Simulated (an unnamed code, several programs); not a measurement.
MgTe (P6_3/mmc) from a database structure, relaxed with PBE in the unnamed code (plane waves, PAW): the symmetry is P6_3/mmc (No. 194, hexagonal); conventional cell a = 4.234 Å, c = 6.878 Å, 26.70 Å³ an atom. Mg has 6 Te at 2.99 Å; Te has 6 Mg at 2.99 Å. The cell was then scaled with its shape and fractional coordinates held, which makes it stiffer than a relaxed compression. No spin polarisation and no zero-point or thermal motion.

```
V (Å³/atom)  E (meV/atom)
     25.100         15.38
     25.901          3.63
     26.702          0.00
     28.305         12.58
```

(1) Pass a cubic E = c₀ + c₁u + c₂u² + c₃u³, with u = V − 26.502 Å³, through these points.

(2) Where is the minimum, and what bulk modulus follows?

(3) Predict the energy and the pressure at the withheld volume, 27.504 Å³.

Answers

(1) c₀ = 0.21, c₁ = -2.157, c₂ = 5.665, c₃ = -0.3677 (meV and Å³).

(2) dE/du = 0 at u = +0.194, so V₀ = 26.70 Å³. B = V₀ d²E/dV² = 26.70 × (2c₂ + 6c₃u) = 26.70 × 10.902 = 291 meV/Å³, and 1 meV/Å³ is 0.16022 GPa: 47 GPa. A third-order Birch-Murnaghan fit to all five points gives 26.70 Å³ and 46 GPa.

(3) With u = +1.002: E ≈ 3.37 meV and P = −dE/dV ≈ -1.30 GPa. The run gives 3.32 meV and, from its stress, -1.29 GPa.

Run times: 5 of the runs behind this (PBE single point; inputs of 4 atoms) took 3.7 to 4.1 s of wall time each (median 3.9 s), on 2 threads of Arm Neoverse N1. Launch command: `dft run input.yaml --threads 2 --pin off --max-ram 2764MiB --backend cpu --events-out ev --progress --plain --runs-dir out`. The hosts were shared, so the times are rough. The unnamed code was a development build.
